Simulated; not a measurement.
A first try at a charge-density difference against the sublattices of Al2Cu, space group I4/mcm, using the program, Python API.

Script `drho_al2cu.py`:
```python
import dft as az
import numpy as np

VECTORS = np.array([
    [-3.0335, 3.0335, 2.4385],
    [3.0335, -3.0335, 2.4385],
    [3.0335, 3.0335, -2.4385],
])
SITES = [
    ('Al', [0.6581, 0.1581, 0.8162]),
    ('Al', [0.1581, 0.3419, 0.5]),
    ('Al', [0.3419, 0.8419, 0.1838]),
    ('Al', [0.8419, 0.6581, 0.5]),
    ('Cu', [0.25, 0.25, 0.0]),
    ('Cu', [0.75, 0.75, 0.0]),
]


def crystal_on(cell):
    crystal = az.Crystal(lattice=az.Lattice.of(cell))
    for symbol, position in SITES:
        crystal = crystal.atom(symbol, position)
    return crystal


def main() -> None:
    def solve(crystal):
        return (
            crystal.calculation()
            .functional('LDA')
            .occupations('Fermi-Dirac', width=0.1)
            .scf(conv_thr=100)
            .basis(460, grid_basis='typed')
            .kpoints(6, 6, 6)
            .density()
            .run(threads=1)
        )


    whole = solve(crystal_on(VECTORS))
    difference = whole.density().channels[0].density_e_per_ang3.copy()
    binding = whole.report['free_energy_ev']
    for element in ['Al', 'Cu']:
        part = az.Crystal(lattice=az.Lattice.of(VECTORS))
        for symbol, position in SITES:
            if symbol == element:
                part = part.atom(symbol, position)
        alone = solve(part)
        difference -= alone.density().channels[0].density_e_per_ang3
        binding -= alone.report['free_energy_ev']
        print(f'{element} sublattice: {alone.report["n_electrons"]:g} electrons, {alone.report["n_iterations"]} iterations')

    voxel = abs(np.linalg.det(VECTORS)) / difference.size
    print(f'energy of the crystal less its unpolarised sublattices: {binding / len(SITES):.4f} eV/atom')
    print(f'net charge of the difference {difference.sum() * voxel:.5f} e, charge rearranged {0.5 * np.abs(difference).sum() * voxel:.3f} e')
    print(f'extremes {difference.min():.4f} and {difference.max():.4f} e/A^3')
    for (symbol, position) in SITES:
        index = tuple(int(round(p * n)) % n for p, n in zip(position, difference.shape))
        print(f'  change of the pseudo-density at the grid point nearest {symbol}: {difference[index]:+.4f} e/A^3')
    profile = difference.mean(axis=(0, 1))
    print('planar mean along the third vector:', np.round(profile[:: max(len(profile) // 12, 1)], 4))


if __name__ == '__main__':
    main()
```

Output of `python drho_al2cu.py`:
```text
Traceback (most recent call last):
  File "drho_al2cu.py", line 65, in <module>
    main()
    ~~~~^^
  File "drho_al2cu.py", line 40, in main
    whole = solve(crystal_on(VECTORS))
  File "drho_al2cu.py", line 32, in solve
    .scf(conv_thr=100)
     ~~~^^^^^^^^^^^^^^
TypeError: ScfStep.scf() got an unexpected keyword argument 'conv_thr'
```

What is wrong, and how is it mended?

The fault: the step has no keyword conv_thr; its name for that setting is tolerance, and without it the default holds. The correction:

```diff
--- before
+++ after
@@ -31,3 +31,2 @@
             .occupations('Fermi-Dirac', width=0.1)
-            .scf(conv_thr=100)
             .basis(460, grid_basis='typed')
```

After the fix:

```console
$ python drho_al2cu.py
Al sublattice: 12 electrons, 6 iterations
Cu sublattice: 38 electrons, 7 iterations
energy of the crystal less its unpolarised sublattices: -1.3080 eV/atom
net charge of the difference 0.00000 e, charge rearranged 0.929 e
extremes -0.6608 and 0.0521 e/A^3
  change of the pseudo-density at the grid point nearest Al: -0.0129 e/A^3
  change of the pseudo-density at the grid point nearest Al: -0.0139 e/A^3
  change of the pseudo-density at the grid point nearest Al: -0.0129 e/A^3
  change of the pseudo-density at the grid point nearest Al: -0.0139 e/A^3
  change of the pseudo-density at the grid point nearest Cu: -0.6608 e/A^3
  change of the pseudo-density at the grid point nearest Cu: -0.6608 e/A^3
planar mean along the third vector: [-0.0161 -0.0038  0.0108  0.0128  0.003  -0.0085 -0.0126 -0.0085  0.003
  0.0128  0.0108 -0.0038]
```

For a metal this k-point mesh is coarse: on a finer one energies can move by several to tens of meV an atom and pressures by half a GPa or more, differences at one mesh by less. Densities and potentials on the grid are those of the valence electrons, and inside the cores they hang on the potentials used. The starting cell is as deposited in a crystallographic database; the results hold for this polymorph, which needn't be the stable one. Charge moved counts every rearrangement, bonding and polarisation too, and is no transfer between atoms; the bare sublattices are artificial references. Values near the nuclei depend on the potentials. It ran for 11 s on 1 thread of Arm Neoverse V1, on a shared host, peak memory 0.43 GiB.
